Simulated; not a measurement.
# Cu3Sn: how the plane-wave cutoff moves the results

The calculation used DFT PBE, scalar-relativistic, plane waves, PAW.

```xyz
8
Lattice="4.3118 -0.0094 -0.0400 -0.0120 5.5984 0.0646 -0.0438 0.0558 4.6611" Properties=species:S:1:pos:R:3 pbc="T T T"
Cu    2.0713   -0.0377    1.5287
Cu   -0.0478    2.8205    3.1469
Cu   -0.0322    1.3608    0.8027
Cu   -0.0297    4.2281    0.9088
Cu    2.0686    4.2397    3.9122
Cu    2.1105    1.3871    3.9106
Sn   -0.0174   -0.0243    3.1197
Sn    2.1006    2.8092    1.5239
```

```
Γ-centred k-mesh               : 8×6×6
occupation rule                : Gaussian smearing, 0.1 eV
spin treatment                 : unpolarised
valence charge of the PAW sets : Cu 19, Sn 14
```

The atoms are held and the plane-wave cutoff is swept. Energies are extrapolated to zero smearing and count from the reference run, 600 eV. The cell was strained and its atoms displaced at random, so that forces don't vanish. Pressure is positive in compression and holds a correction for the finite cutoff (Pulay stress).

Times are rough; the reference took 3.4 min on 2 threads of Intel(R) Xeon(R) Processor @ 2.50GHz (Skylake/Cascade Lake), on a shared host, peak memory 1.7 GiB.

Task: One run gave ΔE = 13.1 meV/atom and P = 5.10 GPa. Which plane-wave cutoff did it use, of 200, 250, 300, 350, 420?

Result: 350 eV. All runs:

```tsv
cutoff (eV)	ΔE (meV/atom)	P (GPa)	largest change of a force component (eV/Å)	plane waves at Γ	wall time (s)
200	12827	-1.46	0.416	715	52
250	2006	11.52	0.181	1003	68
300	207	6.06	0.046	1311	86
350	13.1	5.10	0.009	1683	110
420	2.87	4.97	0.002	2193	120
600	0.00	4.93	0.000	3773	210
```